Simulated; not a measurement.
Zn vacancy in YbZn2As2, calculated

All numbers are calculated (r2SCAN, no spin polarisation, no spin-orbit coupling; PAW set soft_2, 500 eV, k-mesh 3×3×3), not measured.

The relaxed host crystal (no gap at this level of theory):

```xyz
5
Lattice="4.1550 0.0000 0.0000 -2.0775 3.5984 0.0000 0.0000 0.0000 6.8153" Properties=species:S:1:pos:R:3 pbc="T T T"
As    0.0000    2.3989    1.7415
As    2.0775    1.1995    5.0738
Yb    0.0000    0.0000    0.0000
Zn    0.0000    2.3989    4.3266
Zn    2.0775    1.1995    2.4887
```

Supercell of 20 atoms, rows of the matrix [[0,-1,-1],[0,-1,1],[-2,0,0]] times the cell vectors; Zn vacancy at (0.333, 0.667, 0.635) in fractions of the cell above. Atoms are relaxed at the host's cell, from a start shaken by 0.05 Å near the defect. The cell loses 1 of its 8 Zn, so this is a heavily defective crystal.

Distances from the empty Zn site (Å), by shell of the perfect crystal:

| shell | perfect crystal | relaxed, charge 0 |
| --- | --- | --- |
| 3 As | 2.51 | 2.48 |
| 1 As | 2.59 | 2.70 |
| 3 Zn | 3.02 | 2.85 (2.84 to 2.86) |

```
charge  gap of the cell on the mesh (eV)
     0                              0.00
```

Formation energy of the neutral defect: 0.42 eV, taking atoms from and to the elements' standard states (no corrections for gases), so it belongs to those chemical potentials alone.

Caveats: 4f shell without a U, which puts 4f levels too near the Fermi level; small supercell, so energies and levels can be off by tenths of an eV; one random start near the defect, so other minima are possible.

Wall time of the runs, where recorded: r2SCAN single point (20 atoms), 18 s; r2SCAN cell relaxation (5 atoms), 38 s; r2SCAN relaxation (19 atoms), 3.5 min. They ran on 8 threads of Intel Xeon Platinum 8259CL (Skylake/Cascade Lake). Launch command: `dft run input.yaml --threads 8 --pin off --max-ram 14336MiB --backend cpu --events-out ev --progress --plain --runs-dir out`. The times give a sense of scale, and aren't a controlled comparison. The machines were shared, and the program was a development build.
